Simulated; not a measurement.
## Screening insulators for a gate stack

Plane-wave DFT, PBEsol, scalar-relativistic PAW potentials, cutoff 420 eV, no spin-orbit coupling; no spin polarisation. Relaxed crystals; ε∞, Born charges and zone-centre modes by linear response, the static permittivity ε0 as ε∞ plus the sum over polar modes (harmonic, 0 K, means of the diagonal; stability checked at Γ only), gaps on the k mesh. A strong mode gives over 5 % of ε0 − ε∞.

```tsv
crystal	k mesh	gap (eV)	ε∞	largest Born charge (e)	lowest strong polar mode (cm⁻¹)
ZrO₂ (Fm-3m)	8×8×8	3.33	5.85	5.74	246
Ta₂O₅ (C2/c)	6×6×4	3.18	5.66	7.21	194
AlN (P6_3mc)	12×12×6	4.09	4.57	2.58	605
HfO₂ (P2_1/c)	6×6×6	3.97	4.95	5.15	227
YOF (R-3m)	6×6×6	4.96	3.48	3.69	227
```

Task: Order these by static permittivity, and say what decides it.

Result: ZrO₂ (Fm-3m) 40.7, Ta₂O₅ (C2/c) 32.5, HfO₂ (P2_1/c) 18.2, YOF (R-3m) 13.0, AlN (P6_3mc) 8.7. The lattice part ε0 − ε∞ is a sum over polar modes of terms that go as (mode charge)²/(Mω² V), with M the moving mass and V the cell volume. Mω² is the mode's spring constant, so weak springs, large Born charges and dense packing raise it. It is largest in ZrO₂ (Fm-3m) (34.9), although Ta₂O₅ (C2/c) has the lowest strong polar mode: frequency alone doesn't decide, since heavy atoms lower it without weakening the springs, and small charges or a roomy cell weaken the response.

Task: How thick may each film be at an equivalent oxide thickness of 1 nm, and which holds back direct tunnelling best?

Result: A film of permittivity κ = ε0 and thickness t has the capacitance of SiO₂ (κ = 3.9) of thickness t × 3.9/κ, so t = κ/3.9 nm: ZrO₂ (Fm-3m) 10.4 nm, Ta₂O₅ (C2/c) 8.3 nm, AlN (P6_3mc) 2.2 nm, HfO₂ (P2_1/c) 4.7 nm, YOF (R-3m) 3.3 nm. The tunnelling current falls as exp(−2t√(2m*Φ)/ħ), so at fixed capacitance the exponent goes as κ√(m*Φ). Band offsets and tunnelling masses weren't computed; with a barrier in proportion to the gap and equal masses the measure is κ√E_g: ZrO₂ (Fm-3m) 74, Ta₂O₅ (C2/c) 58, HfO₂ (P2_1/c) 36, YOF (R-3m) 29, AlN (P6_3mc) 18. By it ZrO₂ (Fm-3m) leads, with the highest κ too. A real choice also needs offsets of over 1 eV to both bands of the channel, stability against it, and few traps; Kohn–Sham gaps are too small and ε∞ somewhat too large, and films are often amorphous or of another phase. Values over 25 (ZrO₂ (Fm-3m), Ta₂O₅ (C2/c)) rest on soft modes, whose harmonic frequency hangs on volume and functional, and can be off by tens of per cent or more; films over some 5 nm leak through traps and over the barrier rather than by direct tunnelling, and let the drain field fringe into a short channel. Cubic ZrO₂ and HfO₂ are high-temperature phases, unstable at the zone boundary at 0 K; the monoclinic phase has about half the permittivity.

Cost: about 180 core-minutes for the runs cited, on Arm Neoverse V1, Intel Xeon Processor @ 2.50GHz (Skylake/Cascade Lake), Arm Neoverse V2 (shared hosts).